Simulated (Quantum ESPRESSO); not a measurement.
# EuO (Fm-3m) in Quantum ESPRESSO: reference runs

Reference runs on EuO: the cell as given and a disturbed copy.

Program: Quantum ESPRESSO 7.5. These are calculated values, not measurements. Logs are shortened: lines on timing, memory, paths and dates and some standing lists are left out, and cuts for length are marked.

### 1 The structure

The structure is cubic, space group Fm-3m (No. 225). The conventional cell has a = 5.144 Å, b = 5.144 Å, c = 5.144 Å, α = 90.00°, β = 90.00°, γ = 90.00°. Eu (site symmetry m-3m) is surrounded by 6 O at 2.57 Å. Around O (site symmetry m-3m) lie 6 Eu at 2.57 Å.

### 2 Single point, PBE, collinear spin, ferromagnetic start

pw.in

```
&CONTROL
  calculation = 'scf'
  prefix = 'pwscf'
  outdir = './tmp'
  pseudo_dir = './pseudo'
  tprnfor = .true.
  tstress = .true.
  disk_io = 'low'
/
&SYSTEM
  ibrav = 0
  nat = 2
  ntyp = 2
  ecutwfc = 55
  ecutrho = 440
  nbnd = 21
  occupations = 'smearing'
  smearing = 'fd'
  degauss = 0.00367493
  nspin = 2
  starting_magnetization(1) = 0.4118
  starting_magnetization(2) = 0
/
&ELECTRONS
  conv_thr = 4d-10
  electron_maxstep = 120
  mixing_beta = 0.3
/
ATOMIC_SPECIES
Eu   151.9640 Eu.paw.z_17.atompaw.wentzcovitch.v1.2.upf
O     15.9990 O.pbe-n-kjpaw_psl.0.1.UPF
CELL_PARAMETERS angstrom
   0.0000000000    2.5719500000    2.5719500000
   2.5719500000    0.0000000000    2.5719500000
   2.5719500000    2.5719500000    0.0000000000
ATOMIC_POSITIONS crystal
Eu     0.0000000000    0.0000000000    0.0000000000
O      0.5000000000    0.5000000000    0.5000000000
K_POINTS automatic
9 9 9 0 0 0
```

pp_density.in

```
&INPUTPP
  prefix = 'pwscf'
  outdir = './tmp'
  filplot = 'density.dat'
  plot_num = 0
/
&PLOT
  nfile = 1
  filepp(1) = 'density.dat'
  iflag = 3
  output_format = 6
  fileout = 'density.cube'
/
```

pp_potential.in

```
&INPUTPP
  prefix = 'pwscf'
  outdir = './tmp'
  filplot = 'potential.dat'
  plot_num = 11
/
&PLOT
  nfile = 1
  filepp(1) = 'potential.dat'
  iflag = 3
  output_format = 6
  fileout = 'potential.cube'
/
```

pp_spin.in

```
&INPUTPP
  prefix = 'pwscf'
  outdir = './tmp'
  filplot = 'spin.dat'
  plot_num = 6
/
&PLOT
  nfile = 1
  filepp(1) = 'spin.dat'
  iflag = 3
  output_format = 6
  fileout = 'spin.cube'
/
```

Potentials or basis: SSSP 1.3 efficiency PBE.

Command:

```
OMP_NUM_THREADS=1 pw.x -in pw.in > pw.out
OMP_NUM_THREADS=1 pp.x -in pp_density.in > pp_density.out
OMP_NUM_THREADS=1 pp.x -in pp_potential.in > pp_potential.out
OMP_NUM_THREADS=1 pp.x -in pp_spin.in > pp_spin.out
```

pw.out:

```text
This program is part of the open-source Quantum ESPRESSO suite
     for quantum simulation of materials; please cite
         "P. Giannozzi et al., J. Phys.:Condens. Matter 21 395502 (2009);
         "P. Giannozzi et al., J. Phys.:Condens. Matter 29 465901 (2017);
         "P. Giannozzi et al., J. Chem. Phys. 152 154105 (2020);
     in publications or presentations arising from this work. More details at

     file Eu.paw.z_17.atompaw.wentzcovitch.v1.2.upf: wavefunction(s)  6S 0P 5D 0D 4F 0F renormalized
     file O.pbe-n-kjpaw_psl.0.1.UPF: wavefunction(s)  2P renormalized
     Message from routine setup:
     using ibrav=0 with symmetry is DISCOURAGED, use correct ibrav instead

     G-vector sticks info
     --------------------
     sticks:   dense  smooth     PW     G-vecs:    dense   smooth      PW
     Sum        1417     721    211                35749    12627    2109

     Using Slab Decomposition

     bravais-lattice index     =            0
     lattice parameter (alat)  =       6.8735  a.u.
     unit-cell volume          =     229.6224 (a.u.)^3
     number of atoms/cell      =            2
     number of atomic types    =            2
     number of electrons       =        23.00
     number of Kohn-Sham states=           21
     kinetic-energy cutoff     =      55.0000  Ry
     charge density cutoff     =     440.0000  Ry
     scf convergence threshold =      4.0E-10
     mixing beta               =       0.3000
     number of iterations used =            8  plain     mixing
     Exchange-correlation= SLA  PW   PBX  PBC
                           (   1   4   3   4   0   0   0)

     celldm(1)=   6.873475  celldm(2)=   0.000000  celldm(3)=   0.000000
     celldm(4)=   0.000000  celldm(5)=   0.000000  celldm(6)=   0.000000

     crystal axes: (cart. coord. in units of alat)
               a(1) = (   0.000000   0.707107   0.707107 )
               a(2) = (   0.707107   0.000000   0.707107 )
               a(3) = (   0.707107   0.707107   0.000000 )

     reciprocal axes: (cart. coord. in units 2 pi/alat)
               b(1) = ( -0.707107  0.707107  0.707107 )
               b(2) = (  0.707107 -0.707107  0.707107 )
               b(3) = (  0.707107  0.707107 -0.707107 )

     PseudoPot. # 1 for Eu read from file:
     Eu.paw.z_17.atompaw.wentzcovitch.v1.2.upf
     Pseudo is Projector augmented-wave + core cor, Zval = 17.0
     Generated using ATOMPAW code
     Shape of augmentation charge: BESSEL
     Using radial grid of 1109 points,  8 beta functions with:
                l(1) =   0
                l(2) =   0
                l(3) =   1
                l(4) =   1
                l(5) =   2
                l(6) =   2
                l(7) =   3
                l(8) =   3
     Q(r) pseudized with 0 coefficients

     PseudoPot. # 2 for O  read from file:
     O.pbe-n-kjpaw_psl.0.1.UPF
     Pseudo is Projector augmented-wave + core cor, Zval =  6.0
     Generated using "atomic" code by A. Dal Corso  v.5.0.99 svn rev. 10869
     Shape of augmentation charge: BESSEL
     Using radial grid of 1095 points,  4 beta functions with:
                l(1) =   0
                l(2) =   0
                l(3) =   1
                l(4) =   1
     Q(r) pseudized with 0 coefficients

     atomic species   valence    mass     pseudopotential
     Eu               17.00   151.96400     Eu( 1.00)
     O                 6.00    15.99900     O ( 1.00)

     Starting magnetic structure
     atomic species   magnetization
     Eu              0.412
     O               0.000

     48 Sym. Ops., with inversion, found

   Cartesian axes

     site n.     atom                  positions (alat units)
         1        Eu     tau(   1) = (   0.0000000   0.0000000   0.0000000  )
         2        O      tau(   2) = (   0.7071068   0.7071068   0.7071068  )

     number of k points=    35  Fermi-Dirac smearing, width (Ry)=  0.0037
                       cart. coord. in units 2pi/alat
        k(    1) = (   0.0000000   0.0000000   0.0000000), wk =   0.0013717
        k(    2) = (   0.0785674   0.0785674  -0.0785674), wk =   0.0109739
        k(    3) = (   0.1571348   0.1571348  -0.1571348), wk =   0.0109739
        k(    4) = (   0.2357023   0.2357023  -0.2357023), wk =   0.0109739
        k(    5) = (   0.3142697   0.3142697  -0.3142697), wk =   0.0109739
        k(    6) = (   0.1571348   0.0000000  -0.0000000), wk =   0.0082305
[... 27 lines left out ...]
        k(   34) = (  -0.0000000  -0.4714045   0.6285394), wk =   0.0329218
        k(   35) = (  -0.0785674  -0.3928371   0.7071068), wk =   0.0329218

     Dense  grid:    35749 G-vectors     FFT dimensions: (  45,  45,  45)

     Smooth grid:    12627 G-vectors     FFT dimensions: (  36,  36,  36)

     Generating pointlists ...
     new r_m :   0.2917 (alat units)  2.0049 (a.u.) for type    1
     new r_m :   0.2917 (alat units)  2.0049 (a.u.) for type    2

     Initial potential from superposition of free atoms

     starting charge      22.9953, renormalised to      23.0000
     Starting wfcs are   36 randomized atomic wfcs

     Self-consistent Calculation

     iteration #  1     ecut=    55.00 Ry     beta= 0.30
     Davidson diagonalization with overlap
     ethr =  1.00E-02,  avg # of iterations =  2.3

     total energy              =    -684.24557714 Ry
     estimated scf accuracy    <       0.77574504 Ry

     total magnetization       =     7.00 Bohr mag/cell
     absolute magnetization    =     7.19 Bohr mag/cell

     iteration #  2     ecut=    55.00 Ry     beta= 0.30
     Davidson diagonalization with overlap
     ethr =  3.37E-03,  avg # of iterations =  2.0

     total energy              =    -684.42011746 Ry
     estimated scf accuracy    <       0.07274307 Ry

     total magnetization       =     6.98 Bohr mag/cell
     absolute magnetization    =     7.22 Bohr mag/cell

     iteration #  3     ecut=    55.00 Ry     beta= 0.30
     Davidson diagonalization with overlap
     ethr =  3.16E-04,  avg # of iterations =  1.9

     total energy              =    -684.45770335 Ry
     estimated scf accuracy    <       0.04671966 Ry

     total magnetization       =     7.00 Bohr mag/cell
     absolute magnetization    =     7.25 Bohr mag/cell
[... 85 lines left out ...]
     total energy              =    -684.47105256 Ry
     estimated scf accuracy    <          8.0E-09 Ry

     total magnetization       =     6.96 Bohr mag/cell
     absolute magnetization    =     7.16 Bohr mag/cell

     iteration # 13     ecut=    55.00 Ry     beta= 0.30
     Davidson diagonalization with overlap
     ethr =  3.48E-11,  avg # of iterations =  1.4

     total energy              =    -684.47105256 Ry
     estimated scf accuracy    <          2.6E-09 Ry

     total magnetization       =     6.96 Bohr mag/cell
     absolute magnetization    =     7.16 Bohr mag/cell

     iteration # 14     ecut=    55.00 Ry     beta= 0.30
     Davidson diagonalization with overlap
     ethr =  1.14E-11,  avg # of iterations =  1.8

     Magnetic moment per site  (integrated on atomic sphere of radius R)
     atom   1 (R=0.292)  charge= 13.7924  magn=  6.5794
     atom   2 (R=0.292)  charge=  6.4784  magn= -0.0798

     End of self-consistent calculation

 ------ SPIN UP ------------

          k = 0.0000 0.0000 0.0000 (  1591 PWs)   bands (ev):

   -27.4561  -5.8496  -5.8496  -5.8496  -4.5366  10.3513  10.3513  10.3513
    13.5887  13.7621  14.0094  14.0094  14.0094  14.3178  14.3178  14.3178
    15.7668  15.7668  15.7668  17.9925  17.9925

          k = 0.0786 0.0786-0.0786 (  1567 PWs)   bands (ev):

   -27.4456  -6.1813  -5.8600  -5.8600  -4.2313   9.9560  10.2081  10.2081
    13.5713  13.9582  13.9582  14.0104  14.1194  14.2374  14.2374  14.4856
    15.8193  16.0626  16.0626  18.3748  18.3748

          k = 0.1571 0.1571-0.1571 (  1579 PWs)   bands (ev):

   -27.4186  -6.7424  -5.8862  -5.8862  -3.7378   9.2038   9.8712   9.8712
    13.5616  13.8656  13.8656  14.0130  14.0507  14.1060  14.1060  15.7872
    15.9834  16.8057  16.8057  19.3197  19.3197

          k = 0.2357 0.2357-0.2357 (  1591 PWs)   bands (ev):

   -27.3877  -7.2095  -5.9157  -5.9157  -3.3483   8.5360   9.5254   9.5254
    13.6177  13.7949  13.7949  13.9941  14.0159  14.0181  14.0181  16.1621
    17.4314  17.7152  17.7152  20.4948  20.4948

          k = 0.3143 0.3143-0.3143 (  1580 PWs)   bands (ev):

   -27.3674  -7.4675  -5.9346  -5.9346  -3.1411   8.1558   9.3173   9.3173
    13.6832  13.7600  13.7600  13.9790  13.9790  13.9831  14.0179  16.3534
    18.3758  18.3758  18.7160  21.5352  21.5352

          k = 0.1571 0.0000-0.0000 (  1575 PWs)   bands (ev):
[... 157 lines left out ...]
   -27.3531  -7.0578  -6.3146  -6.0379  -3.5565   8.8795   9.5243  10.0148
    13.6630  13.7505  13.8132  13.8890  13.9699  13.9936  13.9983  15.9040
    16.8224  18.5748  19.0241  21.1111  22.7758

          k =-0.0786-0.5500 0.7071 (  1590 PWs)   bands (ev):

   -27.3393  -6.7397  -6.3102  -6.2434  -4.1242   9.8156   9.9937  10.1993
    13.2676  13.7845  13.8471  13.8708  13.8962  13.9734  14.1199  14.4631
    17.8356  18.6980  20.2873  20.5044  22.4108

          k =-0.0000-0.4714 0.6285 (  1593 PWs)   bands (ev):

   -27.3368  -6.6422  -6.5842  -6.2226  -3.9224   9.4616  10.0186  10.0384
    13.5485  13.7672  13.8379  13.8700  13.9173  13.9655  14.0560  14.9593
    17.5370  18.3479  20.4007  20.8347  22.9400

          k =-0.0786-0.3928 0.7071 (  1585 PWs)   bands (ev):

   -27.3379  -6.7597  -6.4059  -6.3399  -3.8009   9.2548   9.9335  10.0461
    13.6616  13.7330  13.8510  13.8537  13.9545  13.9687  13.9979  15.6509
    16.5740  18.4317  20.4555  21.0959  22.8876

 ------ SPIN DOWN ----------

          k = 0.0000 0.0000 0.0000 (  1591 PWs)   bands (ev):

   -24.4432  -4.6197  -3.5163  -3.5163  -3.5163  10.4207  10.4207  10.4207
    14.8539  16.9095  16.9095  16.9095  17.8422  18.8179  18.8179  18.8179
    18.8636  18.8636  18.8636  19.1380  19.1380

          k = 0.0786 0.0786-0.0786 (  1567 PWs)   bands (ev):

   -24.4296  -4.9493  -3.5274  -3.5274  -3.2310  10.0898  10.2722  10.2722
    15.4271  16.6248  17.1031  17.1031  18.1699  18.7415  18.7415  18.8198
    18.8584  18.8599  18.8599  19.5774  19.5774

          k = 0.1571 0.1571-0.1571 (  1579 PWs)   bands (ev):

   -24.3950  -5.4986  -3.5549  -3.5549  -2.7939   9.4225   9.9266   9.9266
    16.4054  16.7982  17.5920  17.5920  18.5243  18.6935  18.6935  18.8245
    18.8642  18.9585  18.9585  20.5132  20.5132

          k = 0.2357 0.2357-0.2357 (  1591 PWs)   bands (ev):

   -24.3553  -5.9583  -3.5858  -3.5858  -2.4616   8.8135   9.5756   9.5756
    16.6451  17.9504  18.0697  18.0697  18.6473  18.6844  18.6844  18.8298
    19.2371  19.2371  19.2935  21.7009  21.7009

          k = 0.3143 0.3143-0.3143 (  1580 PWs)   bands (ev):

   -24.3291  -6.2141  -3.6056  -3.6056  -2.2887   8.4641   9.3653   9.3653
    17.1074  17.9244  18.2727  18.2727  18.6838  18.6841  18.6841  18.8333
    19.5878  19.5878  20.4929  22.7855  22.7855

          k = 0.1571 0.0000-0.0000 (  1575 PWs)   bands (ev):
[... 157 lines left out ...]
   -24.3111  -5.7710  -4.0837  -3.7586  -2.7024   9.0849   9.5976  10.2052
    16.3263  17.4378  18.2633  18.3555  18.6409  18.6621  18.6722  18.9620
    19.0283  19.7206  20.5960  22.2321  24.1218

          k =-0.0786-0.5500 0.7071 (  1590 PWs)   bands (ev):

   -24.2938  -5.1868  -4.3223  -3.9970  -3.3546   9.9442  10.1900  10.3516
    14.6289  18.0885  18.4029  18.5063  18.5238  18.6603  18.7898  18.8951
    18.9665  20.2183  21.5178  22.0135  23.8370

          k =-0.0000-0.4714 0.6285 (  1593 PWs)   bands (ev):

   -24.2905  -5.3251  -4.4080  -4.0054  -3.0694   9.5719  10.1785  10.2660
    15.3812  17.6689  18.4026  18.4803  18.5615  18.6634  18.7321  18.9136
    19.3881  19.5219  21.9230  22.0233  24.1275

          k =-0.0786-0.3928 0.7071 (  1585 PWs)   bands (ev):

   -24.2918  -5.4367  -4.2001  -4.1939  -2.8994   9.3502  10.1353  10.2513
    16.1057  17.0062  18.4355  18.4541  18.5891  18.6631  18.6688  19.0124
    19.1300  19.5192  21.9709  22.2632  24.0646

     the Fermi energy is    14.2903 ev

!    total energy              =    -684.47105256 Ry
     total all-electron energy =      -793.317945 Ry
     estimated scf accuracy    <          5.7E-11 Ry
     smearing contrib. (-TS)   =      -0.00090858 Ry
     internal energy E=F+TS    =    -684.47014398 Ry

     The total energy is F=E-TS. E is the sum of the following terms:
     one-electron contribution =     -66.27017973 Ry
     hartree contribution      =      53.23052998 Ry
     xc contribution           =     -28.82092521 Ry
     ewald contribution        =    -176.16117722 Ry
     one-center paw contrib.   =    -466.44839181 Ry

     total magnetization       =     6.96 Bohr mag/cell
     absolute magnetization    =     7.16 Bohr mag/cell

     convergence has been achieved in  14 iterations

     Forces acting on atoms (cartesian axes, Ry/au):

     atom    1 type  1   force =     0.00000000   -0.00000000   -0.00000000
     atom    2 type  2   force =     0.00000000    0.00000000    0.00000000

     Total force =     0.000000     Total SCF correction =     0.000000

     Computing stress (Cartesian axis) and pressure

          total   stress  (Ry/bohr**3)                   (kbar)     P=      -43.50
  -0.00029574   0.00000000   0.00000000          -43.50        0.00        0.00
   0.00000000  -0.00029574  -0.00000000            0.00      -43.50       -0.00
   0.00000000  -0.00000000  -0.00029574            0.00       -0.00      -43.50

=------------------------------------------------------------------------------=
   JOB DONE.
=------------------------------------------------------------------------------=
```

Wall time 2.1 min (1 thread of Arm Neoverse V1, shared host); peak memory 0.42 GiB.

Results:

- Free energy: -9312.7031 eV
- Pressure: -4.4 GPa
- Band gap on the k mesh: none (metal or under the smearing width)
- Net moment: 6.96 μB per cell
- Absolute moment: 7.16 μB per cell
- Site moments: Eu +6.58; O -0.08 μB
- Valence electrons inside the program's atomic spheres: Eu 13.79; O 6.48

Caveat: spin-orbit coupling is left out, which moves the levels of the heavy elements; a cell with one magnetic atom can't hold antiferromagnetic order, which such compounds often take; without U or exact exchange the f levels are misplaced, which can close gaps and shift moments and volumes. The state reached can hang on the start; a lower one may exist.

(Part 1 of 2 ends here.)
